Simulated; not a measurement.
Which YAML input does this script hand to the engine? (Python API)

`robust_cu3ge.py`:
```python
"""Stop the SCF of Cu3Ge from a callback once the residual is small."""

import dft as az

system = (
    az.Lattice.from_parameters(5.2347, 5.2347, 4.1655, alpha=90, beta=90, gamma=120)
    .space_group(194)
    .atom("Cu", (0.3292, 0.1646, 0.75))
    .atom("Ge", (2 / 3, 1 / 3, 0.25))
)

calc = (
    system.calculation()
    .functional("revpbe")
    .basis(260)
    .kpoints(6, 6, 7)
    .occupations("Marzari-Vanderbilt", width=150 * az.meV)
    .mixing("msr1", ndim=8, beta=0.2)
    .scf(tolerance=1e-07)
)

token = az.CancelToken()


def watch(event):
    if event["event"] == "scf_iter":
        row = event["data"]
        print(f"iteration {row['iter']:2d}  Harris-Foulkes {row['harris_foulkes_ev']:.5f} eV  residual {row['dr2_ev']:.2e} eV")
        if row["dr2_ev"] < 1e-2:
            token.cancel()


try:
    calc.session().plan().execute(on_event=watch, cancel=token)
    print("finished before the stop was seen")
except az.CancelledError:
    print("stopped by the token")
```

```console
$ python robust_cu3ge.py
DeckWarning: basis.ecutwfc = 260 eV is below the records' recommended 420 eV, and the density's cutoff is lower with it unless basis.ecutrho_ratio is high enough to keep the records' density cutoff: compare with a run at a higher cutoff
iteration  1  Harris-Foulkes -48360.13168 eV  residual 1.28e-01 eV
iteration  2  Harris-Foulkes -48359.45766 eV  residual 3.45e-01 eV
iteration  3  Harris-Foulkes -48359.40030 eV  residual 7.42e-01 eV
iteration  4  Harris-Foulkes -48359.24846 eV  residual 1.02e-01 eV
iteration  5  Harris-Foulkes -48359.20977 eV  residual 2.04e-03 eV
stopped by the token
```
(Warnings from the package without file and line.)

`input.yaml`:
```yaml
crystal:
  lattice:
    a: 5.2347
    b: 5.2347
    c: 4.1655
    alpha: 90.0
    beta: 90.0
    gamma: 120.0
  space_group: 194
  atoms:
    - { symbol: Cu, position: [0.3292, 0.1646, 0.75] }
    - { symbol: Ge, position: [0.6666666666666666, 0.3333333333333333, 0.25] }
basis:
  ecutwfc: 260.0
kpoints:
  mp_grid:
    grid: [6, 6, 7]
hamiltonian:
  xc: revpbe
scf:
  convergence:
    dr2_threshold: 1.0e-07
  mixing:
    algorithm: msr1
    beta: 0.2
    ndim: 8
  occupations:
    method: cold
    width: 0.15
```

Caveats:
- These settings explore the input space; cutoff and mesh may be short of convergence.
- The cutoff lies under the one recommended for these potentials.
- No spin polarisation was allowed.
- This cell is a computed structure, which may not be the phase found in nature.
- The whole script took 3 s on 1 thread of Intel(R) Xeon(R) Platinum 8488C (Sapphire Rapids), with other jobs on the host, peak memory 0.44 GiB.

(Lines on the test bed's own set-up are left out of the output.)
